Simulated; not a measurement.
CsO2:

```xyz
3
Lattice="-2.2385 2.2385 3.6750 2.2385 -2.2385 3.6750 2.2385 2.2385 -3.6750" Properties=species:S:1:pos:R:3 pbc="T T T"
Cs    0.0000    0.0000    0.0000
O     0.0000    0.0000    4.2711
O     0.0000    0.0000    3.0789
```

| Item | Value |
| --- | --- |
| Program | unnamed code |
| Task | relaxation of the atoms |
| Functional | PBE |
| Potentials or basis | built-in PAW |
| Cutoff | 420 eV (not typed: the program's choice for these potentials) |
| k mesh | 8 × 8 × 8 |
| Occupations | fermi-dirac, width 0.05 eV |
| Spin | no spin polarisation |

At the start: volume 24.55 Å³/atom.

Question: Where does the relaxation end?

Answer: Over 6 steps the energy falls by 197.5 meV/atom; space group I4/mmm (No. 139, to 0.05 Å).

Step by step:
| step | energy change (eV) | largest force (eV/Å) |
| --- | --- | --- |
| 1 | 0.0000 | 9.2278 |
| 2 | -0.5063 | 2.9434 |
| 3 | -0.5861 | 0.7393 |
| 4 | -0.5926 | 0.0336 |
| 5 | -0.5926 | 0.0331 |
| 6 | -0.5926 | 0.0008 |

Final structure:
```
CELL_PARAMETERS angstrom
-2.23850 2.23850 3.67500
2.23850 -2.23850 3.67500
2.23850 2.23850 -3.67500
ATOMIC_POSITIONS crystal
Cs 0.00000 0.00000 0.00000
O 0.59125 0.59125 0.00000
O 0.40875 0.40875 0.00000
```

Caveat: the pressure holds a Pulay correction of +0.3 GPa for the finite cutoff; an odd number of electrons without spin polarisation forces a metal; a magnetic or distorted state may lie lower; the thresholds are loose for stress.

Time and hardware: the PBE relaxation behind this (3 atoms in its input) took 13 s of wall time on 2 threads of Arm Neoverse V2, with a peak memory of 0.39 GiB. Command: `dft run input.yaml --threads 2 --pin off --max-ram 5632MiB --backend cpu --events-out ev --progress --plain --runs-dir out`. The host was shared, and the program was a development build.
